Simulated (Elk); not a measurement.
# MgS (F-43m) in Elk: notebook, part 2 of 2

Elk 11.2.3 (patched build).

### Step 3. Band structure, LDA

The input, elk.in:

```
tasks
  0
  21

xctype
  3

rgkmax
  8.0

gmaxvr
  14.0

lmaxapw
  9

lmaxo
  8

nrmtscf
  1.5

nempty
  8

epspot
  1e-06

epsengy
  1e-05

maxscl
  120

stype
  3

swidth
  0.001837466

tforce
  .true.

plot1d
  10 80
  0.0 0.0 0.0
  0.5 0.0 0.5
  0.5 0.25 0.75
  0.375 0.375 0.75
  0.0 0.0 0.0
  0.5 0.5 0.5
  0.625 0.25 0.625
  0.5 0.25 0.75
  0.5 0.5 0.5
  0.375 0.375 0.75

sppath
  './'

avec
  0.00000000000 5.35382096664 5.35382096664
  5.35382096664 0.00000000000 5.35382096664
  5.35382096664 5.35382096664 0.00000000000

atoms
  2
  'S.in'
  1
  0.2500000000 0.2500000000 0.2500000000   0.000 0.000 0.000
  'Mg.in'
  1
  0.0000000000 0.0000000000 0.0000000000   0.000 0.000 0.000

ngridk
  8 8 8
```

The input, S.in:

```
 'S'                                        : spsymb
 'sulphur'                                  : spname
  -16.0000                                  : spzn
   58450.91931                              : spmass
  0.500000E-06    2.1700    35.5775    400    : rminsp, rmt, rmaxsp, nrmt
   7                                        : nstsp
   1   0   1   2.00000  T                   : nsp, lsp, ksp, occsp, spcore
   2   0   1   2.00000  T
   2   1   1   2.00000  T
   2   1   2   4.00000  T
   3   0   1   2.00000  F
   3   1   1   2.00000  F
   3   1   2   2.00000  F
   1                                        : apword
    0.1500   0  F                           : apwe0, apwdm, apwve
   0                                        : nlx
  4    : nlorb
   0   2                                    : lorbl, lorbord
    0.1500   0  F                           : lorbe0, lorbdm, lorbve
    0.1500   1  F
   1   2                                    : lorbl, lorbord
    0.1500   0  F                           : lorbe0, lorbdm, lorbve
    0.1500   1  F
   0   2                                    : lorbl, lorbord
    0.1500   0  F                           : lorbe0, lorbdm, lorbve
   -0.6346   0  T
   2   2
    0.3000   0  F
    0.3000   1  F
```

The input, Mg.in:

```
 'Mg'                                       : spsymb
 'magnesium'                                : spname
  -12.0000                                  : spzn
   44305.30466                              : spmass
  0.577350E-06    2.1700    43.7580    400    : rminsp, rmt, rmaxsp, nrmt
   5                                        : nstsp
   1   0   1   2.00000  T                   : nsp, lsp, ksp, occsp, spcore
   2   0   1   2.00000  F
   2   1   1   2.00000  F
   2   1   2   4.00000  F
   3   0   1   2.00000  F
   1                                        : apword
    0.1500   0  F                           : apwe0, apwdm, apwve
   0                                        : nlx
  5    : nlorb
   0   2                                    : lorbl, lorbord
    0.1500   0  F                           : lorbe0, lorbdm, lorbve
    0.1500   1  F
   1   2                                    : lorbl, lorbord
    0.1500   0  F                           : lorbe0, lorbdm, lorbve
    0.1500   1  F
   0   2                                    : lorbl, lorbord
    0.1500   0  F                           : lorbe0, lorbdm, lorbve
   -2.9139   0  T
   1   2                                    : lorbl, lorbord
    0.1500   0  F                           : lorbe0, lorbdm, lorbve
   -1.7134   0  T
   2   2
    0.3000   0  F
    0.3000   1  F
```

Potentials or basis: APW+lo.

Started as:

```
$ OMP_NUM_THREADS=2 elk
```

INFO.OUT:

```text
┌─────────────────────────┐
│ Elk code version 11.2.3 │
└─────────────────────────┘

All units are atomic (Hartree, Bohr, etc.)

┌─────────────────────────────────────────────────┐
│ Ground-state run starting from atomic densities │
└─────────────────────────────────────────────────┘

Lattice vectors :
   0.000000000       5.353820967       5.353820967
   5.353820967       0.000000000       5.353820967
   5.353820967       5.353820967       0.000000000

Reciprocal lattice vectors :
 -0.5867944919      0.5867944919      0.5867944919
  0.5867944919     -0.5867944919      0.5867944919
  0.5867944919      0.5867944919     -0.5867944919

Unit cell volume      :    306.9174125
Brillouin zone volume :   0.8081985686

Muffin-tin inner radius fraction :   0.1000000000E-01

Nuclei treated as point charges

Species : 1 (S)
 parameters loaded from : S.in
 name : sulphur
 nuclear charge    :   -16.00000000
 electronic charge :    16.00000000
 atomic mass :    58450.91931
 muffin-tin radius :    2.170000000
 number of radial points in muffin-tin :    597
 inner part over the whole radius :   0.9985458207E-02
 number on inner part of muffin-tin    :    422
 approximate nuclear radius :   0.6195814986E-04
 number of mesh points to nuclear radius :    199
 atomic positions (lattice), magnetic fields (Cartesian) :
  1 :   0.00000000  0.00000000  0.00000000    0.00000000  0.00000000  0.00000000

Species : 2 (Mg)
 parameters loaded from : Mg.in
 name : magnesium
 nuclear charge    :   -12.00000000
 electronic charge :    12.00000000
 atomic mass :    44305.30466
 muffin-tin radius :    2.170000000
 number of radial points in muffin-tin :    597
 inner part over the whole radius :   0.9886799275E-02
 number on inner part of muffin-tin    :    420
 approximate nuclear radius :   0.5710277704E-04
 number of mesh points to nuclear radius :    193
 atomic positions (lattice), magnetic fields (Cartesian) :
  1 :   0.75000000  0.75000000  0.75000000    0.00000000  0.00000000  0.00000000

Total number of atoms per unit cell :    2
Total muffin-tin volume :    85.60473881
 ratio of muffin-tin to unit cell volume :   0.2789178304

Spin treatment :
 spin-unpolarised

Number of Bravais lattice symmetries :   48
Number of crystal symmetries         :   24
Crystal has no inversion symmetry
Complex Hermitian eigensolver will be used

k-point grid :      8     8     8
k-point offset :    0.000000000       0.000000000       0.000000000
k-point set is reduced with full crystal symmetry group
Total number of k-points :       43

Muffin-tin radius times maximum |G+k| :    8.000000000
 using average radius
Maximum |G+k| for APW functions       :    3.686635945
Maximum (1/2)|G+k|²                   :    6.795642294
Maximum |G| for potential and density :    14.00000000
Constant for pseudocharge density :    8
 order of it for each species :   15  15
 order of it for pair densities of each species (exact exchange by exxq0 0: 17) :   13  13
Radial integration step length :    1

G-vector grid sizes :     35    35    35
Number of G-vectors :    14211

Maximum angular momentum used for
 APW functions            :    9
 outer part of muffin-tin :    8
 inner part of muffin-tin :    2

Total nuclear charge    :   -28.00000000
Total core charge       :    12.00000000
Total valence charge    :    16.00000000
Total excess charge     :    0.000000000
Total electronic charge :    28.00000000

Effective Wigner radius, rₛ :    1.378028805

Number of empty states         :     16
Total number of valence states :     25
Total number of core states    :     12

Third-order local-orbitals added for an l without core states : T
Total number of local-orbitals :     36

Exchange-correlation functional :      3     0     0
 Perdew-Wang/Ceperley-Alder, Phys. Rev. B 45, 13244 (1992)
 gradient requirement :    0
 local density approximation (LDA)

Smearing type :    3
[... 16 lines left out ...]

Energies :
 Fermi                       :    -0.21320456904256E-01
 sum of occupied eigenvalues :     -331.17171211846
 electron kinetic            :      599.59414338209
 core electron kinetic       :      519.77220707288
 Coulomb                     :     -1157.2598229250
 Coulomb potential           :     -874.01584659724
 nuclear-nuclear             :     -100.01680369195
 electron-nuclear            :     -1242.3698165162
 Madelung                    :     -720.25189962635
 xc potential                :     -56.750008903311
 exchange                    :     -38.016893136417
 correlation                 :     -2.1582640164230
 electron entropic           :    -0.41456838626254E-11
 total energy                :     -597.84083669572

Density of states at Fermi energy :   0.5442528885E-07
 (states/Hartree/unit cell)

Estimated indirect band gap :   0.1475597941
 from k-point 1 to k-point 1
Estimated direct band gap   :   0.1475597941
 at k-point 1

Charges :
 core                        :    12.00000000
 valence                     :    16.00000000
 interstitial                :    2.766271839
 muffin-tins (core leakage)
  species : 1 (S)
   atom 1                    :    14.81538629     (  0.8615830496E-04)
  species : 2 (Mg)
   atom 1                    :    10.41834187     ( -0.3394479151E-06)
 total in muffin-tins        :    25.23372816
 total calculated charge     :    27.99995789
 total charge                :    28.00000000
 error                       :   0.4211095199E-04

┌─────────────────┐
│ Loop number : 2 │
└─────────────────┘

Energies :
 Fermi                       :    -0.19955228762026E-01
 sum of occupied eigenvalues :     -331.13735827568
 electron kinetic            :      599.00260894926
 core electron kinetic       :      519.37467793506
 Coulomb                     :     -1157.2417213723
 Coulomb potential           :     -874.02768517923
 nuclear-nuclear             :     -100.01680369195
 electron-nuclear            :     -1242.3215666005
 Madelung                    :     -720.22787878265
 xc potential                :     -56.112282045708
 exchange                    :     -38.014597403187
 correlation                 :     -2.1581491333019
 electron entropic           :    -0.41446690080510E-11
 total energy                :     -598.41185895950

Density of states at Fermi energy :   0.5442485256E-07
 (states/Hartree/unit cell)

Estimated indirect band gap :   0.1469548061
 from k-point 1 to k-point 1
Estimated direct band gap   :   0.1469548061
 at k-point 1

Charges :
 core                        :    12.00000000
 valence                     :    16.00000000
 interstitial                :    2.770671979
 muffin-tins (core leakage)
  species : 1 (S)
   atom 1                    :    14.80960047     (  0.8623275330E-04)
  species : 2 (Mg)
   atom 1                    :    10.41972755     ( -0.3394479160E-06)
 total in muffin-tins        :    25.22932802
 total calculated charge     :    27.99995770
 total charge                :    28.00000000
 error                       :   0.4229661879E-04

RMS change in Kohn-Sham potential (target) :   0.1316823443     (  0.1000000000E-05)
Absolute change in total energy (target)   :   0.5710222638     (  0.1000000000E-04)

[... 12 loops left out; their totals and residuals stand in TOTENERGY.OUT and RMSDVS.OUT ...]

┌──────────────────┐
│ Loop number : 15 │
└──────────────────┘

Energies :
 Fermi                       :     0.84763742779119E-01
 sum of occupied eigenvalues :     -328.70162692525
 electron kinetic            :      598.92694073294
 core electron kinetic       :      519.76451799564
 Coulomb                     :     -1156.4958782377
 Coulomb potential           :     -874.69891732078
 nuclear-nuclear             :     -100.01680369195
 electron-nuclear            :     -1240.1574425167
 Madelung                    :     -719.14641957729
 xc potential                :     -52.929650337403
 exchange                    :     -37.908821687841
 correlation                 :     -2.1525546755852
 electron entropic           :    -0.40994582393094E-11
 total energy                :     -597.63031386818

Density of states at Fermi energy :   0.5442459854E-07
 (states/Hartree/unit cell)

Estimated indirect band gap :   0.1166516857
 from k-point 1 to k-point 1
Estimated direct band gap   :   0.1166516857
 at k-point 1

Charges :
 core                        :    12.00000000
 valence                     :    16.00000000
 interstitial                :    2.996017266
 muffin-tins (core leakage)
  species : 1 (S)
   atom 1                    :    14.51120635     (  0.8683084481E-04)
  species : 2 (Mg)
   atom 1                    :    10.49277638     ( -0.3394479164E-06)
 total in muffin-tins        :    25.00398273
 total calculated charge     :    27.99995063
 total charge                :    28.00000000
 error                       :   0.4937059285E-04

RMS change in Kohn-Sham potential (target) :   0.1463645147E-07 (  0.1000000000E-05)
Absolute change in total energy (target)   :   0.5551893082E-05 (  0.1000000000E-04)

Convergence targets achieved

┌──────────────────┐
│ Loop number : 16 │
└──────────────────┘

Energies :
 Fermi                       :     0.84763728135104E-01
 sum of occupied eigenvalues :     -328.70162778581
 electron kinetic            :      598.92693975556
 core electron kinetic       :      519.76451744922
 Coulomb                     :     -1156.4958781040
 Coulomb potential           :     -874.69891719063
 nuclear-nuclear             :     -100.01680369195
 electron-nuclear            :     -1240.1574423867
 Madelung                    :     -719.14641950872
 xc potential                :     -52.929650350743
 exchange                    :     -37.908821687270
 correlation                 :     -2.1525546758236
 electron entropic           :    -0.40994583355994E-11
 total energy                :     -597.63031471158

Density of states at Fermi energy :   0.5442459777E-07
 (states/Hartree/unit cell)

Estimated indirect band gap :   0.1166517001
 from k-point 1 to k-point 1
Estimated direct band gap   :   0.1166517001
 at k-point 1

Charges :
 core                        :    12.00000000
 valence                     :    16.00000000
 interstitial                :    2.996017270
 muffin-tins (core leakage)
  species : 1 (S)
   atom 1                    :    14.51120634     (  0.8683084260E-04)
  species : 2 (Mg)
   atom 1                    :    10.49277639     ( -0.3394479151E-06)
 total in muffin-tins        :    25.00398273
 total calculated charge     :    27.99995063
 total charge                :    28.00000000
 error                       :   0.4937059565E-04

┌──────────────────────────────┐
│ Self-consistent loop stopped │
└──────────────────────────────┘

Wrote STATE.OUT

Forces :
 species :    1 (S)
  atom :    1
   Hellmann-Feynman          :     0.00000000    0.00000000   -0.00000000
   IBS                       :    -0.00000000   -0.00000000    0.00000000
   total force               :     0.00000000   -0.00000000   -0.00000000
   total magnitude           :     0.00000000
 species :    2 (Mg)
  atom :    1
   Hellmann-Feynman          :     0.00000000    0.00000000    0.00000000
   IBS                       :    -0.00000000   -0.00000000   -0.00000000
   total force               :    -0.00000000    0.00000000    0.00000000
   total magnitude           :     0.00000000
```

Run time: 44 s. Hardware: 2 threads of Intel Xeon at 2.50GHz (Skylake/Cascade Lake), shared host; peak memory 0.1 GiB.

What came out:

| Property | Result |
| --- | --- |
| Free energy | -16262.3493 eV |
| Band gap on the k mesh | 3.17 eV, direct |
| Band gap along the path | 3.17 eV, direct |

Levels at the corners of the path, in eV from the valence-band top:
| point | band 5 | band 6 | band 7 | band 8 | band 9 | band 10 | band 11 | band 12 |
| --- | --- | --- | --- | --- | --- | --- | --- | --- |
| Γ | -11.24 | 0.00 | 0.00 | 0.00 | 3.17 | 7.74 | 7.74 | 7.74 |
| X | -10.32 | -2.87 | -1.05 | -1.05 | 3.66 | 5.42 | 10.86 | 12.00 |
| W | -10.31 | -2.35 | -1.87 | -1.36 | 5.34 | 7.71 | 7.98 | 8.30 |
| K | -10.34 | -2.54 | -1.92 | -0.83 | 4.62 | 6.77 | 9.34 | 9.96 |
| Γ | -11.24 | 0.00 | 0.00 | 0.00 | 3.17 | 7.74 | 7.74 | 7.74 |
| L | -10.55 | -3.20 | -0.33 | -0.33 | 4.86 | 7.44 | 7.44 | 8.36 |
| U | -10.34 | -2.54 | -1.92 | -0.83 | 4.62 | 6.77 | 9.34 | 9.96 |
| W | -10.31 | -2.35 | -1.87 | -1.36 | 5.34 | 7.71 | 7.98 | 8.30 |
| L | -10.55 | -3.20 | -0.33 | -0.33 | 4.86 | 7.44 | 7.44 | 8.36 |
| K | -10.34 | -2.54 | -1.92 | -0.83 | 4.62 | 6.77 | 9.34 | 9.96 |
